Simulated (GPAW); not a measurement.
# CuAu3 (Pm-3m) in GPAW: notebook, part 2 of 2

GPAW 26.7.0.

## Step 3: Relaxation of cell and atoms, PBEsol, target pressure 2 GPa, at which the enthalpy is minimised

run.py

```python
from ase import Atoms
from ase.filters import FrechetCellFilter
from ase.io import write
from ase.optimize import BFGS
from ase.units import GPa
from gpaw import GPAW, PW, setup_paths

setup_paths.insert(0, '.')

atoms = Atoms(['Au', 'Au', 'Au', 'Cu'],
              cell=[[3.98, 0.0, 0.0],
                    [0.0, 3.98, 0.0],
                    [0.0, 0.0, 3.98]],
              scaled_positions=[[0.5, 0.5, 0.0],
                                [0.5, 0.0, 0.5],
                                [0.0, 0.5, 0.5],
                                [0.0, 0.0, 0.0]],
              pbc=True)

calc = GPAW(mode=PW(600),
            xc='PBEsol',
            kpts={'size': (7, 7, 7), 'gamma': True},
            occupations={'name': 'fermi-dirac', 'width': 0.05},
            nbands=42,
            convergence={'density': 1e-05, 'forces': 0.0001},
            maxiter=150,
            txt='gpaw.txt')
atoms.calc = calc
opt = BFGS(FrechetCellFilter(atoms, scalar_pressure=2 * GPa), trajectory='relax.traj', logfile='-')
done = opt.run(fmax=0.02, steps=60)
calc.write('gs.gpw')
write('result.traj', atoms)
print('Converged:', done)
print('Cell:', atoms.cell.cellpar().round(4))
print('Volume:', round(atoms.get_volume(), 4))
print(atoms.get_scaled_positions().round(5))
```

Potentials or basis: PAW data sets generated in the run's folder for this functional, pw.

Run with:

```bash
> gpaw-setup -f PBEsol Au Cu
> OMP_NUM_THREADS=1 python run.py
```

gpaw.txt:

```text
__  _  _
 | _ |_)|_||  |
 |__||  | ||/\| - 26.7.0

Input parameters:
  mode=PW(ecut=600.0),
  convergence={'density': 1e-05, 'forces': 0.0001},
  kpts=MonkhorstPack(size=(7, 7, 7), gamma=True),
  maxiter=150,
  nbands=42,
  occupations=Occupations(name='fermi-dirac', width=0.05),
  xc=XC(name='PBEsol')

Diagonalizing LCAO Hamiltonian
Converting LCAO to pw mode
   .---------.
  /|         |
 * |         |
 |Au         |
 | |         |
 | .--Au-----.
 |/    Au   /
 Cu--------*

Atoms  # Å, Bohr magnetons
|   | symbol |        x |        y |        z |    initial magnetic moments |
|---|--------|----------|----------|----------|-----------------------------|
| 0 |     Au | 1.990000 | 1.990000 | 0.000000 | ( 0.0000,  0.0000,  0.0000) |
| 1 |     Au | 1.990000 | 0.000000 | 1.990000 | ( 0.0000,  0.0000,  0.0000) |
| 2 |     Au | 0.000000 | 1.990000 | 1.990000 | ( 0.0000,  0.0000,  0.0000) |
| 3 |     Cu | 0.000000 | 0.000000 | 0.000000 | ( 0.0000,  0.0000,  0.0000) |

Unit cell  # Å
| periodic |        x |        y |        z |  lengths |    angles |
|----------|----------|----------|----------|----------|-----------|
|      yes | 3.980000 | 0.000000 | 0.000000 | 3.980000 | 90.000000 |
|      yes | 0.000000 | 3.980000 | 0.000000 | 3.980000 | 90.000000 |
|      yes | 0.000000 | 0.000000 | 3.980000 | 3.980000 | 90.000000 |

Number of symmetries: 48
Symmetry operations  # r_c * U_cc + t_c -> r_c
[... 182 lines left out ...]
- Maximum integral of absolute [eigenst]ate change: 4e-08 eV^2 / valence electron
maximum number of iterations: 150

SCF iterations
|iter     | |      energy | eigst |  dens |force |
|---------|-|-------------|-------|-------|------|
|iter:   1| |  -17.479624 | +0.09 |       |      |
|iter:   2| |  -17.163140 | -2.10 | -1.05 |      |
|iter:   3| |  -17.892174 | -1.35 | -1.08 |      |
|iter:   4| |  -16.661849 | -1.36 | -1.19 |      |
|iter:   5| |  -15.941927 | -2.57 | -1.51 |      |
|iter:   6| |  -15.850563 | -2.43 | -1.87 |      |
|iter:   7| |  -15.815228 | -3.88 | -2.01 |      |
|iter:   8| |  -15.805039 | -3.98 | -2.33 |      |
|iter:   9| |  -15.804865c| -5.70 | -3.31 |      |
|iter:  10| |  -15.804858c| -7.35 | -3.94 |      |
|iter:  11| |  -15.804856c| -7.61c| -4.25 |      |
|iter:  12| |  -15.804856c| -8.48c| -5.18c|      |
|iter:  13| |  -15.804856c| -8.96c| -5.61c|-22.89c|

Converged in 13 steps
Energy contributions relative to reference atoms: (reference = -1594351.447657)

Energy contributions:
  Kinetic:         -40.389002
  Coulomb:          33.250440
  Zero:              0.548772
  External:          0.000000
  Xc:               -9.208666
  Entropy:          -0.012800
  Spinorbit:         0.000000
  ----------------------------
  Free energy:     -15.811255
  Extrapolated:    -15.804856

dipole moment: (-22.247714, -22.247714, -22.247714)  # |e|*Ang

Fermi level: 9.461
Eigenvalues  # (at kpt = [0.000, 0.000, 0.000])
| band index |      eig [eV] | occ [0-2] |
|------------|---------------|-----------|
|          0 |        -0.462 |     2.000 |
|        ... |               |           |
|         13 |         7.859 |     2.000 |
|         14 |         7.859 |     2.000 |
|         15 |         7.970 |     2.000 |
|         16 |         7.970 |     2.000 |
|         17 |         7.970 |     2.000 |
|         18 |         8.067 |     2.000 |
[... 8 lines left out ...]
|         27 |        19.583 |     0.000 |
|         28 |        19.583 |     0.000 |
|        ... |               |           |
|         41 |        30.133 |     0.000 |

No gap
No difference between direct/indirect transitions

Stress tensor  # eV/Ang^3
|         x |         y |         z |
|-----------|-----------|-----------|
| -0.011443 |  0.000000 |  0.000000 |
|  0.000000 | -0.011443 |  0.000000 |
|  0.000000 |  0.000000 | -0.011443 |

Forces  # eV/Ang
|        x |        y |        z |
|----------|----------|----------|
|  0.00000 |  0.00000 |  0.00000 |  # Au   0
|  0.00000 |  0.00000 |  0.00000 |  # Au   1
|  0.00000 |  0.00000 |  0.00000 |  # Au   2
| -0.00000 | -0.00000 | -0.00000 |  # Cu   3

# Writing to gs.gpw (mode='')
```

What came out:

* Free energy: -15.8113 eV
* Pressure after relaxing: 1.8 GPa
* Band gap on the k mesh: none (metal or under the smearing width)

Final structure:
```
Au Cu
1.0
     3.98000    0.00000    0.00000
     0.00000    3.98000    0.00000
     0.00000    0.00000    3.98000
Au Cu
3 1
Direct
  0.50000 0.50000 0.00000
  0.50000 0.00000 0.50000
  0.00000 0.50000 0.50000
  0.00000 0.00000 0.00000
```

Caveat: with these Cu and Au data sets, volumes or pressures lay over 1.5 % or 2 GPa off other programs in two to four cells of ten; the relaxation stopped at its first step, so nothing moved; the real-space grid changes only in steps as the cell moves. The run has no spin-orbit coupling, so splittings on Au are missing.

## Step 4: Relaxation of cell and atoms, PBEsol, target pressure 5 GPa, at which the enthalpy is minimised

run.py, as its differences from that of step 3:

```diff
@@ -28,3 +28,3 @@
 atoms.calc = calc
-opt = BFGS(FrechetCellFilter(atoms, scalar_pressure=2 * GPa), trajectory='relax.traj', logfile='-')
+opt = BFGS(FrechetCellFilter(atoms, scalar_pressure=5 * GPa), trajectory='relax.traj', logfile='-')
 done = opt.run(fmax=0.02, steps=60)
```

Potentials or basis: PAW data sets generated in the run's folder for this functional, pw.

Run with:

```bash
> gpaw-setup -f PBEsol Au Cu
> OMP_NUM_THREADS=1 python run.py
```

gpaw.txt:

```text
__  _  _
 | _ |_)|_||  |
 |__||  | ||/\| - 26.7.0

Input parameters:
  mode=PW(ecut=600.0),
  convergence={'density': 1e-05, 'forces': 0.0001},
  kpts=MonkhorstPack(size=(7, 7, 7), gamma=True),
  maxiter=150,
  nbands=42,
  occupations=Occupations(name='fermi-dirac', width=0.05),
  xc=XC(name='PBEsol')

Diagonalizing LCAO Hamiltonian
Converting LCAO to pw mode
   .---------.
  /|         |
 * |         |
 |Au         |
 | |         |
 | .--Au-----.
 |/    Au   /
 Cu--------*

Atoms  # Å, Bohr magnetons
|   | symbol |        x |        y |        z |    initial magnetic moments |
[... 296 lines left out ...]
| periodic |        x |        y |        z |  lengths |    angles |
|----------|----------|----------|----------|----------|-----------|
|      yes | 3.975575 | 0.000000 | 0.000000 | 3.975575 | 90.000000 |
|      yes | 0.000000 | 3.975575 | 0.000000 | 3.975575 | 90.000000 |
|      yes | 0.000000 | 0.000000 | 3.975575 | 3.975575 | 90.000000 |
[... 254 lines left out ...]
Forces  # eV/Ang
|        x |        y |        z |
|----------|----------|----------|
| -0.00000 |  0.00000 | -0.00000 |  # Au   0
|  0.00000 | -0.00000 | -0.00000 |  # Au   1
| -0.00000 |  0.00000 |  0.00000 |  # Au   2
| -0.00000 | -0.00000 | -0.00000 |  # Cu   3

Interpolating wave functions to new cell

         Au
            Au
              Au
       Cu

Atoms  # Å, Bohr magnetons
|   | symbol |         x |         y |         z |    initial magnetic moments |
|---|--------|-----------|-----------|-----------|-----------------------------|
| 0 |     Au |  1.978804 |  1.978804 | -0.000000 | ( 0.0000,  0.0000,  0.0000) |
| 1 |     Au |  1.978804 | -0.000000 |  1.978804 | ( 0.0000,  0.0000,  0.0000) |
| 2 |     Au | -0.000000 |  1.978804 |  1.978804 | ( 0.0000,  0.0000,  0.0000) |
| 3 |     Cu | -0.000000 | -0.000000 |  0.000000 | ( 0.0000,  0.0000,  0.0000) |

Unit cell  # Å
| periodic |        x |        y |        z |  lengths |    angles |
|----------|----------|----------|----------|----------|-----------|
|      yes | 3.957608 | 0.000000 | 0.000000 | 3.957608 | 90.000000 |
|      yes | 0.000000 | 3.957608 | 0.000000 | 3.957608 | 90.000000 |
|      yes | 0.000000 | 0.000000 | 3.957608 | 3.957608 | 90.000000 |
[... 255 lines left out ...]
Forces  # eV/Ang
|        x |        y |        z |
|----------|----------|----------|
|  0.00000 |  0.00000 |  0.00000 |  # Au   0
|  0.00000 |  0.00000 |  0.00000 |  # Au   1
|  0.00000 |  0.00000 |  0.00000 |  # Au   2
| -0.00000 | -0.00000 | -0.00000 |  # Cu   3

# Writing to gs.gpw (mode='')
```

What came out:

```
Free energy                                            : -15.7880 eV
Relaxed volume                                         : 15.50 Å³/atom
Relaxed cell                                           : a = 3.958 Å, b = 3.958 Å, c = 3.958 Å, α = 90.00°, β = 90.00°, γ = 90.00°
Space group after relaxing (to 0.05 Å)                 : Pm-3m (No. 221)
Energy change on relaxing (the enthalpy is what falls) : +5.7 meV/atom
Ionic steps                                            : 3
Pressure after relaxing                                : 5.1 GPa
Band gap on the k mesh                                 : none (metal or under the smearing width)
```

Step by step:
```tsv
step	energy change (eV)	largest force (eV/Å)	pressure (GPa)	volume (Å³)
1	0.0000	0.0000	1.83	63.04
2	0.0029	0.0000	2.45	62.83
3	0.0230	0.0000	5.08	61.99
```

Final structure:
```cif
data_structure
_symmetry_space_group_name_H-M 'P 1'
_symmetry_Int_Tables_number 1
_cell_length_a 3.9576
_cell_length_b 3.9576
_cell_length_c 3.9576
_cell_angle_alpha 90.000
_cell_angle_beta 90.000
_cell_angle_gamma 90.000
_cell_volume 61.99
loop_
_atom_site_label
_atom_site_type_symbol
_atom_site_fract_x
_atom_site_fract_y
_atom_site_fract_z
_atom_site_occupancy
Au1 Au 0.50000 0.50000 0.00000 1
Au2 Au 0.50000 0.00000 0.50000 1
Au3 Au 0.00000 0.50000 0.50000 1
Cu1 Cu 0.00000 0.00000 0.00000 1
```

Caveat: with these Cu and Au data sets, volumes or pressures lay over 1.5 % or 2 GPa off other programs in two to four cells of ten; the real-space grid changes only in steps as the cell moves. Spin-orbit coupling is left out, which matters for the levels of Au.

## Step 5: Overview

```tsv
cell	target pressure	gap on the mesh (eV)	pressure (GPa)
relaxed	-	none	0.0
relaxed to 2 GPa	2 GPa	none	1.8
relaxed to 5 GPa	5 GPa	none	5.1
```

Alike in all rows: task relaxation of cell and atoms; level PBEsol; potentials or basis PAW data sets generated in the run's folder for this functional, pw; no spin polarisation; k mesh 7 × 7 × 7; cutoff (eV) 600; smearing fermi-dirac 0.05 eV.

Caveats: with these Cu and Au data sets, volumes or pressures lay over 1.5 % or 2 GPa off other programs in two to four cells of ten; the real-space grid changes only in steps as the cell moves; the relaxation stopped at its first step, so nothing moved (some runs).

Absolute energies hang on the potentials; compare differences alone.
